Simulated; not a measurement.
**Two runs on EuS**

The cell is COD entry 1010394, as deposited and not checked against the literature; nothing was relaxed. It is an old determination, and later ones may differ. The listed cell was then made from it by scaling, straining or moving an atom.

First run: DFT, PBE, all-electron LAPW, scalar-relativistic.

Command: `dft run input.yaml --threads 1 --pin off --max-ram 3072MiB --backend cpu --events-out ev --progress --plain --runs-dir out` The run took about 97 s on 1 thread of a shared machine.

```yaml
crystal:
  lattice:
    - [0.0, 3.008285, 2.9785]
    - [3.008285, 0.0, 2.9785]
    - [3.008285, 3.008285, 0.0]
  atoms:
    - { symbol: Eu, position: [0.0, 0.0, 0.0], spin: 7.0 }
    - { symbol: S, position: [0.5, 0.5, 0.5] }
magnetization:
  spin_polarized: true
kpoints:
  mp_grid: { grid: [10, 10, 10] }
scf:
  occupations: { method: fermi_dirac, width: 0.05 }
hamiltonian:
  xc: pbe
  pseudopotentials: { kind: all_electron, lapw: { basis_error: 0.00025 } }
output:
  forces: true
  stress: true
  eigenvalues: true
```

Result: converged; pressure -3.16 GPa; moment 6.99 μB; 12 SCF iterations.

Semilocal functionals without a Hubbard term describe localised f shells poorly; where the shell is localised, the real material differs.

No spin–orbit coupling, which matters for the heavy atoms here.

The input is then changed:

```diff
@@ -13,4 +13,5 @@
 scf:
   occupations: { method: fermi_dirac, width: 0.05 }
+  algorithm: density_mixing
 hamiltonian:
   xc: pbe
```

(1) What does the second run give?

Results:

(1) It converged; energy at zero smearing 0.0 meV/atom from the first run; pressure -3.16 GPa; moment 6.99 μB; 12 SCF iterations.
